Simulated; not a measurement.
**Sensitivity of the gradients in LiTaWO6 to the input**

Cell: a Materials Project structure (computed, not necessarily an observed phase), taken as it stands.

Space group P4_122 (No. 91); a = 7.4435, c = 10.4481 Å.

| site | Wyckoff | site symmetry | x | y | z |
| --- | --- | --- | --- | --- | --- |
| Li | 4b | .2. | 0.5000 | 0.1371 | 0.0000 |
| Ta | 4b | .2. | 0.5000 | 0.7412 | 0.0000 |
| W | 4a | .2. | 0.0000 | 0.7479 | 0.0000 |
| O13 | 4c | ..2 | 0.5598 | 0.5598 | 0.8750 |
| O14 | 4c | ..2 | 0.9290 | 0.9290 | 0.8750 |
| O15 | 8d | 1 | 0.5651 | 0.9465 | 0.8790 |
| O17 | 8d | 1 | 0.7431 | 0.2450 | 0.8095 |

One atom of each set is listed.

Reference run. Computed with an electronic-structure code: DFT, PBE, plane waves and PAW, scalar-relativistic, 420 eV cutoff, Γ-centred 3×3×2 k-points, Fermi–Dirac smearing 0.02 eV.

Q: The input is changed as follows: `kpoints.mp_grid.grid`: [3, 3, 2] → [2, 2, 2]; `scf.occupations.width`: 0.02 → not typed; `scf.occupations.method`: fermi_dirac → tetrahedron_uncorrected. What happens to V_zz (10²¹ V/m²) and η?

A: 

| site | V_zz reference | η reference | V_zz changed | η changed |
| --- | --- | --- | --- | --- |
| Li | 0.24 | 0.70 | 0.24 | 0.70 |
| Ta | 8.13 | 0.12 | 7.81 | 0.09 |
| W | -11.23 | 0.93 | -11.54 | 0.91 |
| O13 | 0.95 | 0.45 | 0.95 | 0.45 |
| O14 | 2.99 | 0.09 | 3.00 | 0.09 |
| O15 | 2.81 | 0.34 | 2.82 | 0.34 |
| O17 | 1.79 | 0.15 | 1.58 | 0.16 |

The largest change of V_zz is on Ta, from 8.13 to 7.81. In per cent, |V_zz| changes by -4 on Ta, +3 on W, -12 to 0 on O (all sites that start above 0.5). SCF iterations: 10 and 10. New warnings: band table not solved further. In the changed run the k-mesh is coarser than the standard one, so its values aren't converged ones.

On the reference run: The largest force is 0.6 eV/Å, so the atoms aren't at the calculated equilibrium and relaxing them would move these values. Without spin–orbit coupling the gradients at and beside Ta and W can be off by some per cent, at some sites by more. With these PAW files V_zz is typically within 2 to 3 % of all-electron values, but misses above 10 % occur on Li, Ta.

Of two timed runs behind this (inputs of 36 atoms), the shorter took 90 s of wall time and the longer 3.1 min, on one thread of Arm Neoverse N1. Launch command: `dft run input.yaml --threads 1 --pin off --max-ram 2560MiB --backend cpu --events-out ev --progress --plain --runs-dir out`. The hosts were shared, and the program was a development build.
